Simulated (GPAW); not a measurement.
Runs of GPAW 26.7.0 on Sc. It takes space group P6_3/mmc (No. 194, hexagonal). The conventional cell has a = 3.309 Å, b = 3.309 Å, c = 5.273 Å, α = 90.00°, β = 90.00°, γ = 120.00°. Around Sc (site symmetry -6m2) lie 12 Sc at 3.26 to 3.31 Å. 

```tsv
task	level	potentials or basis	cell	band path	band points	optimizer	fmax	max steps	pressure (GPa)
band structure	M06-L	GPAW PAW data sets (gpaw-data 1.2.1), pw	as given	GMKGALHA,LM,KH	60	-	-	-	-1.2
band structure	rSCAN	GPAW PAW data sets (gpaw-data 1.2.1), pw	as given	GMKGALHA,LM,KH	80	-	-	-	-0.4
band structure	SOGGA	PAW data sets generated in the run's folder for this functional, pw	as given	GMKGALHA,LM,KH	80	-	-	-	(a)
relaxation of cell and atoms	r4SCAN	GPAW PAW data sets (gpaw-data 1.2.1), pw	relaxed	-	-	LBFGS	0.05 eV/Å	100	0.1
```

Alike in all rows: no spin polarisation; k mesh 7 × 7 × 4; cutoff (eV) 600; smearing fermi-dirac 0.05 eV.

Question: Estimate the missing entries.

Answer: (a) -3.1.

Caveats: the PAW data sets were made with another functional, which shifts forces and pressure a little (some runs); the real-space grid changes only in steps as the cell moves (some runs).

Runs at the PBE level aren't shown here.

Wall time of the runs with 2 atoms in the input: SOGGA band structure, 56 s; rSCAN band structure, 2.5 min; M06-L band structure, 5 min; r4SCAN cell relaxation, 9.7 min. They ran on one thread of Arm Neoverse V1. Each time covers all that its run computed. The hosts were shared with other jobs.
